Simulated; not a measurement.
Space group Fd-3m:1 (No. 227). a = 7.746 Å, b = 7.746 Å, c = 7.746 Å, α = 90.00°, β = 90.00°, γ = 90.00°
```tsv
atom	site	symmetry	x	y	z
Sr	8b	-43m	0.0000	0.0000	0.5000
Ir	16c	.-3m	0.1250	0.1250	0.1250
```

Equation of state of this SrIr2 structure (not necessarily the ground state), with shape and atoms relaxed at each volume where symmetry leaves them free. It has no gap at any of these volumes. Theory: DFT PBE, scalar-relativistic, plane waves, PAW.

Cutoff 420 eV; k points 8×8×8 on the computed 6-atom cell (Γ-centred); Gaussian smearing, width 0.10 eV; no spin polarisation.

```
V (Å³/atom) E − E(largest V) (meV/atom) P (GPa)
     17.039                        89.31    25.65
     17.620                        11.70    17.47
     18.201                       -38.73    10.61
     18.782                       -66.31     4.84
     19.363                       -74.69    -0.01
     19.943                       -66.95    -4.08
     20.524                       -45.68    -7.50
     21.299                         0.00   -11.20
```

Task: Fit a third-order Birch–Murnaghan equation to E(V).

Result: V0 = 19.36 Å³/atom, B0 = 148 GPa, B0' = 4.8.

Spin-orbit coupling is left out, which matters for the bands of heavy elements.

Cost: 8 runs of about 1.7 core-minutes in all, on Arm Neoverse V2 (shared hosts).